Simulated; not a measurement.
**As3Ir: field gradients at two levels of theory**

Cell: a Materials Project structure (computed, not necessarily an observed phase).

Space group Im-3 (No. 204); a = 8.5186 Å.

| site | Wyckoff | site symmetry | x | y | z |
| --- | --- | --- | --- | --- | --- |
| As | 24g | m.. | 0.3479 | 0.1451 | 0.0000 |
| Ir | 8c | .-3. | 0.2500 | 0.2500 | 0.2500 |

One atom of each set is listed; the run and its k-mesh use a cell of 16 atoms with edges of 7.38, 7.38, 7.38 Å.

First run. Computed with an electronic-structure code: DFT, PBE, plane waves and PAW, scalar-relativistic, 420 eV cutoff, Γ-centred 5×5×5 k-points, Fermi–Dirac smearing 0.05 eV.

```tsv
site	V_zz (10²¹ V/m²)	η
As	-13.04	0.66
Ir	-2.89	0.00
```

Second run. The same atoms and settings, except that the functional is r2SCAN and the cutoff is 500 eV.

Task: What does the second run give?

Result: 

| site | V_zz | η | change of V_zz |
| --- | --- | --- | --- |
| As | -14.17 | 0.67 | -1.13 |
| Ir | -2.49 | 0.00 | +0.40 |

The largest change of V_zz is on As, from -13.04 to -14.17. In per cent, |V_zz| changes by +9 on As, -14 on Ir (all sites that start above 0.5).

Spin–orbit coupling is left out, which by the program's warning shifts gradients at and beside heavy atoms such as Ir by some per cent, and by up to a factor of two.
For the first run: With a gap of 0.14 eV under a smearing of 0.05 eV the band edges are partly filled, so small gradients can hang on the smearing and the k-mesh.
For the second run: With a gap of 0.4 eV under a smearing of 0.05 eV the band edges are partly filled, so small gradients can hang on the smearing and the k-mesh.

Of two timed runs behind this (inputs of 16 atoms), the shorter needed 40 s of wall time and the longer 75 s, on one thread of Arm Neoverse V2. Launch command: `dft run input.yaml --threads 1 --pin off --max-ram 2560MiB --backend cpu --events-out ev --progress --plain --runs-dir out`. The hosts were shared, so the times are rough. The program was a development build.
